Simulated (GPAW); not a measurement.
The system is W.

```xyz
1
Lattice="-1.5823 1.5823 1.5823 1.5823 -1.5823 1.5823 1.5823 1.5823 -1.5823" Properties=species:S:1:pos:R:3 pbc="T T T"
W     0.0000    0.0000    0.0000
```

| Item | Value |
| --- | --- |
| Program | GPAW 26.7.0 |
| Task | relaxation of cell and atoms |
| Functional | revPBE |
| Potentials or basis | the program's PAW data sets (release 1.2.1) made for this functional |
| Cutoff | 600 eV |
| Basis | pw |
| k mesh | 12 × 12 × 12 |
| Occupations | fermi-dirac, width 0.05 eV |
| Spin | no spin polarisation |

At the start: pressure 8.7 GPa; volume 15.85 Å³/atom.

Where does the relaxation end?

Over 3 steps the energy falls by 12.1 meV/atom and the volume is 16.30 Å³/atom (+2.8 %); space group Im-3m (No. 229, to 0.05 Å).

Step by step:
```tsv
step	energy change (eV)	largest force (eV/Å)	pressure (GPa)	volume (Å³)
1	0.0000	0.0000	8.66	15.85
2	-0.0110	0.0000	-2.63	16.44
3	-0.0121	0.0000	-0.07	16.30
```

Final structure:
```yaml
crystal:
  lattice:
    - [-1.59715, 1.59715, 1.59715]
    - [1.59715, -1.59715, 1.59715]
    - [1.59715, 1.59715, -1.59715]
  atoms:
    - { symbol: W, position: [0.00000, 0.00000, 0.00000] }
```

Caveat: the real-space grid changes only in steps as the cell moves.

Time and hardware: the revPBE cell relaxation behind this took 20 s of wall time on one thread of Arm Neoverse V2. The host was shared with other jobs, which can slow a run.
